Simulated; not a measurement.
Computed with DFT PBE, scalar-relativistic, plane waves, PAW, and for the lanthanide a 4f-in-core norm-conserving potential. Cutoff 690 eV, Γ-centred meshes of about 0.25 Å⁻¹ or finer for metals and 0.3 Å⁻¹ for insulators (2π included), Gaussian smearing. No spin polarisation. Cell and atoms relax within the symmetry of the start, first on a coarse mesh.

One candidate of a structure search for TmCd was a random cell (Fd-3m), with a guessed size:

Space group Fd-3m:1 (No. 227). a = 7.645 Å, b = 7.645 Å, c = 7.645 Å, α = 90.00°, β = 90.00°, γ = 90.00°
```tsv
atom	site	symmetry	x	y	z
Tm	8b	-43m	0.0000	0.0000	0.5000
Cd	8a	-43m	0.2500	0.2500	0.2500
```

Question: Where does the relaxation end?

Answer: It goes from Fd-3m at 27.9 Å³/atom to Fd-3m at 25.3 Å³/atom, and is of the NaTl (B32) type. Conventional cell: a = 7.396 Å. Around Tm lie 4 Cd at 3.20 Å, 4 Tm at 3.20 Å and 6 Cd at 3.70 Å; around Cd lie 4 Cd at 3.20 Å, 4 Tm at 3.20 Å and 6 Tm at 3.70 Å.

```yaml
crystal:
  lattice:
    - [0.00000, 3.69802, 3.69802]
    - [3.69802, 0.00000, 3.69802]
    - [3.69802, 3.69802, 0.00000]
  atoms:
    - { symbol: Tm, position: [0.00000, 0.00000, 0.00000] }
    - { symbol: Tm, position: [0.25000, 0.25000, 0.25000] }
    - { symbol: Cd, position: [0.75000, 0.75000, 0.75000] }
    - { symbol: Cd, position: [0.50000, 0.50000, 0.50000] }
```

Question: How far does this end lie above the lowest TmCd cell of the search, and what is that cell?

Answer: It lies 0.30 eV/atom above the lowest cell, into which a cell as deposited in COD also relaxes. That cell is of the caesium chloride type. Space group Pm-3m (No. 221), cubic, a = 3.684 Å. Around Tm lie 8 Cd at 3.19 Å and 6 Tm at 3.68 Å; Cd has 8 Tm at 3.19 Å and 6 Cd at 3.68 Å. Counting all near atoms (those within 1.25 times the shortest distance at each site; a plus sign parts nearer from farther groups), the guess's end and the lowest cell both have Tm 8+6, Cd 8+6. The lowest cell has 25.0 Å³/atom and no gap on its mesh; the guess's end has none either.

The guess's end is held by its symmetry and can be a saddle point. Forms with larger cells weren't tried and may lie lower. Some structure types and database cells were kept out of the candidates from the start, so a known form may be missing.

The lanthanide is trivalent by construction, without f bands, f moments or other valences.

Time and hardware: 5 of the runs behind this (PBE cell relaxation; inputs of 2 to 4 atoms) took 9.6 to 33 s of wall time each (median 23 s), on one thread of Intel Xeon 6975P-C (Granite Rapids). Launch command: `dft run input.yaml --threads 1 --pin off --max-ram 2816MiB --backend cpu --events-out ev --progress --plain --runs-dir out`. The hosts were shared, so the times are rough. The program was a development build.
